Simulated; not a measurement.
The system is EuCo2P2.

```
Eu Co P
1.0
    -1.89076    1.89076    5.43496
     1.89076   -1.89076    5.43496
     1.89076    1.89076   -5.43496
Eu Co P
1 2 2
Direct
  0.00000 0.00000 0.00000
  0.25000 0.75000 0.50000
  0.75000 0.25000 0.50000
  0.35210 0.35210 0.00000
  0.64790 0.64790 0.00000
```

The cell is a database's computed one.

* Program: an electronic-structure code
* Task: relaxation of cell and atoms
* Functional: PBE
* Dispersion: D4
* Potentials or basis: built-in PAW
* Cutoff: 420 eV (not typed: the program's choice for these potentials)
* k mesh: 10 × 10 × 10
* Occupations: fermi-dirac, width 0.05 eV
* Spin: collinear spin, ferromagnetic start
* Starting moments: [7.0, 2.0, 2.0, 0.0, 0.0] μB

At the start: volume 15.54 Å³/atom.

Problem. Where does the relaxation end?

Solution. It ends after 9 steps and the volume is 14.13 Å³/atom (-9.1 %); space group I4/mmm (No. 139, to 0.05 Å); moment 7.94 μB per cell.

The path:
| step | energy change (eV) | largest force (eV/Å) | volume (Å³) |
| --- | --- | --- | --- |
| 1 | 0.0000 | 0.6234 | 77.72 |
| 2 | -0.0890 | 0.1488 | 72.77 |
| 3 | -0.0923 | 0.0843 | 73.09 |
| 4 | -0.0972 | 0.0216 | 73.08 |
| 5 | -0.1233 | 0.0631 | 72.13 |
| 6 | -0.1330 | 0.0591 | 71.03 |
| 7 | -0.1349 | 0.0178 | 70.67 |
| 8 | -0.1350 | 0.0002 | 70.64 |
| 9 | -0.1324 | 0.0004 | 70.64 |

Final structure:
```xyz
5
Lattice="-1.9114 1.9114 4.8335 1.9114 -1.9114 4.8335 1.9114 1.9114 -4.8335" Properties=species:S:1:pos:R:3 pbc="T T T"
Eu    0.0000    0.0000    0.0000
Co    1.9114    0.0000    2.4167
Co    0.0000    1.9114    2.4167
P     0.0000    0.0000    3.5590
P     0.0000    0.0000    6.1079
```

Caveat: the plane-wave basis is chosen anew once the cell has moved, so the energies of steps on either side of that aren't comparable; without U or exact exchange the f levels are misplaced, which can close gaps and shift moments and volumes; pairwise dispersion overbinds metals, which lowers pressure and volume.

Timing: the PBE+D4 cell relaxation behind this (5 atoms in its input) took 3.6 min of wall time on 2 threads of Intel Xeon Platinum 8375C (Ice Lake), with a peak memory of 1.1 GiB. The command was `dft run input.yaml --threads 2 --pin off --max-ram 5632MiB --backend cpu --events-out ev --progress --plain --runs-dir out`. The host was shared with other jobs. The program was a development build.
